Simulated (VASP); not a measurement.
A run of VASP 6.6.1 is set up as follows.

File POSCAR:

```
WS2
1.0
    3.1835163552      0.0000000000      0.0000000000
   -1.5917581776      2.7570060369      0.0000000000
    0.0000000000      0.0000000000     16.9505778900
W S
1 2
Direct
    0.0000000000      0.0000000000      0.0000000000
    0.3333333333      0.6666666667      0.0920005100
    0.3333333333      0.6666666667      0.9079994900
```

Contents of INCAR.step1:

```
PREC = Accurate
ENCUT = 600
EDIFF = 1E-5
ISMEAR = 0
SIGMA = 0.02
LREAL = False
LASPH = True
NELM = 80
ALGO = Normal
LWAVE = True
LCHARG = False
GGA = PE
KPAR = 4
```

The input INCAR.step2:

```
PREC = Accurate
ENCUT = 600
EDIFF = 1E-7
ISMEAR = 0
SIGMA = 0.02
LREAL = False
LASPH = True
NELM = 80
ALGO = Normal
ISIF = 3
LWAVE = False
LCHARG = False
GGA = PE
LHFCALC = True
HFSCREEN = 0.2
PRECFOCK = Fast
IBRION = 2
NSW = 40
EDIFFG = -0.005
ISTART = 1
KPAR = 4
```

Contents of KPOINTS:

```
regular mesh
0
Gamma
  6 6 1
```

Potentials or basis: VASP PAW PBE potentials, release 64 (W_sv, S).

Command:

```sh
$ cat potpaw_PBE.64/W_sv/POTCAR potpaw_PBE.64/S/POTCAR > POTCAR
$ cp INCAR.step1 INCAR
$ mpirun -np 4 vasp_std > vasp.out
$ cp INCAR.step2 INCAR
$ mpirun -np 4 vasp_std > vasp.out
```

**Question.** Estimate the band gap on the k mesh.

**Answer.** 2.39 eV, direct.

**Question.** Predict the space group after relaxing (to 0.05 Å).

**Answer.** P-6m2 (No. 187).

The path:
```csv
step,energy change (eV),largest force (eV/Å),pressure (GPa),volume (Å³)
1,0.0000,0.2792,-1.20,148.77
2,0.0462,1.0323,2.99,140.93
3,-0.0107,0.0933,-0.03,146.34
4,-0.0108,0.1010,-0.01,146.29
5,-0.0118,0.0210,0.01,145.85
6,-0.0119,0.0041,0.01,145.94
```

Caveat: the PAW data sets were made with another functional, which shifts forces and pressure a little; spin-orbit coupling is left out, which moves the levels of the heavy elements.

Time and hardware: the HSE06 cell relaxation behind this (3 atoms in its input) needed 47 min of wall time on 4 MPI ranks of Intel Xeon Platinum 8488C (Sapphire Rapids). The host was shared with other jobs.
